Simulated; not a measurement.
The polar optical mode of RbCl at 40 GPa, worked through

Computed with DFT LDA, scalar-relativistic, plane waves, PAW. Settings: 420 eV plane-wave cutoff, Γ-centred 6×6×6 mesh, fixed occupations. No spin polarisation. Phonons by linear response, acoustic sum rule imposed.

The cell, relaxed at 40 GPa:
```
CELL_PARAMETERS angstrom
3.23879 0.00000 0.00000
0.00000 3.23879 0.00000
0.00000 0.00000 3.23879
ATOMIC_POSITIONS crystal
Rb 0.00000 0.00000 0.00000
Cl 0.50000 0.50000 0.50000
```

Other phases may be more stable at this pressure. The run warned that the force constants aren't converged on this k mesh, so the frequencies and all that is formed from them are rough.

Linear response gives ν_TO = 305.4 cm⁻¹, Born charges ±1.286 e (positive on Rb) and ε∞ = 4.037. The primitive cell holds 33.974 Å³, and the masses are 85.468 and 35.450 amu.

Question: Find ν_LO and the static dielectric constant.

Answer: The long-wave field adds a restoring force: ω_LO² − ω_TO² = Z*²e²/(ε_vac ε∞ μV). In these units ν_LO² − ν_TO² = 4.92064×10⁷ Z*²/(μ V ε∞) cm⁻², with μ = m₁m₂/(m₁ + m₂) = 25.057 amu: 23696 cm⁻². So ν_LO = √(305.4² + 23696) = 342.0 cm⁻¹, and the run gives 342.0. Lyddane–Sachs–Teller then gives ε0 = ε∞ (ν_LO/ν_TO)² = 5.06, against 5.06 in the run (it forms both from the same three quantities, so the match checks the arithmetic only). Between ν_TO and ν_LO the dielectric function is negative and an undamped crystal reflects fully: a reststrahlen band from 29.2 to 32.7 μm.

Question: What do the Clausius–Mossotti polarisability and the Szigeti charge come to?

Answer: With the Lorentz local field, α = (3V/4π)(ε∞ − 1)/(ε∞ + 2) = 4.08 Å³ for the pair, and e_S = 3Z*/(ε∞ + 2) = 0.64 e. The Born charge includes the electrons' response to the dipole's own local field, and e_S takes that enhancement out. The Lorentz field assumes point-like polarisable ions, a poor picture once ε∞ is this large, since the electron clouds then overlap or are shared, so both numbers are formal here.

Question: How strongly does a slow electron couple to the LO mode?

Answer: For one isotropic parabolic band, Fröhlich's constant is α_F = (1/ε∞ − 1/ε0) √(m* Ry/ħω_LO), with Ry = 13.606 eV, ħω_LO = 42.4 meV and m* in free-electron masses: α_F = 0.0502 × 17.91 × √m* = 0.90 √m*. The band mass isn't part of this run; for m* = 0.1, 0.3 and 1 it gives 0.28, 0.49, 0.90. In weak coupling the polaron lies α_F ħω_LO below the band edge (21 meV at m* = 0.3) with a mass m*(1 + α_F/6); past α_F of about 5 or 6 that expansion fails. A semilocal functional's ε∞ tends to be too large, which taken alone lowers α_F.

This CsCl-type form isn't the usual stable structure of the compound at low pressure.

Run time: the LDA phonon run behind this needed 9.5 s of wall time on one thread (processor not recorded). The program was a development build.
